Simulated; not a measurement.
**Mg$_{2}$Si: stiffness from a series of strains**

```
CELL_PARAMETERS angstrom
0.00000 3.19500 3.19500
3.19500 0.00000 3.19500
3.19500 3.19500 0.00000
ATOMIC_POSITIONS crystal
Mg 0.25000 0.25000 0.25000
Mg 0.75000 0.75000 0.75000
Si 0.00000 0.00000 0.00000
```

Atom numbers follow the list: Mg1, Mg2, Si3.

The cell is COD entry 9009039, as deposited and not checked against the literature; nothing was relaxed. It differs from other determinations.

Method: DFT, PBE, all-electron LAPW, scalar-relativistic.

Numerical set-up: a Γ-centred 9×9×9 k mesh, Fermi–Dirac smearing of 0.05 eV, basis error target 0.5 meV/atom, no spin polarisation.

The strain is applied along the Cartesian axes of the cell as listed (the other components stay zero). Fractional coordinates are held (clamped ions).

σ is the change of stress from the unstrained cell, whose pressure is -0.65 GPa (positive in compression); in σ tension is positive, so slopes are stress–strain coefficients at that pressure.

Only quantities that a quadratic follows smoothly over the whole series are listed; rougher ones are left out.

| εzz | σzz (GPa) | σxx (GPa) |
| --- | --- | --- |
| -0.0300 | -3.57 | -0.73 |
| -0.0200 | -2.33 | -0.46 |
| -0.0100 | -1.14 | -0.22 |
| 0.0000 | 0.00 | 0.00 |
| 0.0100 | 1.10 | 0.20 |
| 0.0300 | 3.15 | 0.55 |

Fit the series and read off the stiffness at zero strain.

Least-squares fits y = p0 + p1 x + p2 x² to the rows give σzz (GPa): p1 = 112, p2 = -240; σxx (GPa): p1 = 21.3, p2 = -100. So C11 = 112 GPa and C12 = 21 GPa, which gives B = (C11 + 2 C12)/3 = 51 GPa.

One run, at εzz = 0.0200, is withheld. Predict its row.

The fits give 2.15, 0.39; the run gave 2.15, 0.38.

Timing: 7 timed runs behind this (inputs of 3 atoms) took 6.8 to 16 s of wall time each (median 11 s), on one thread of various Arm Neoverse and Intel Xeon processors. Launch command: `dft run input.yaml --threads 1 --pin off --max-ram 4096MiB --backend cpu --events-out ev --progress --plain --runs-dir out`. The hosts were shared with other jobs. The program was a development build.
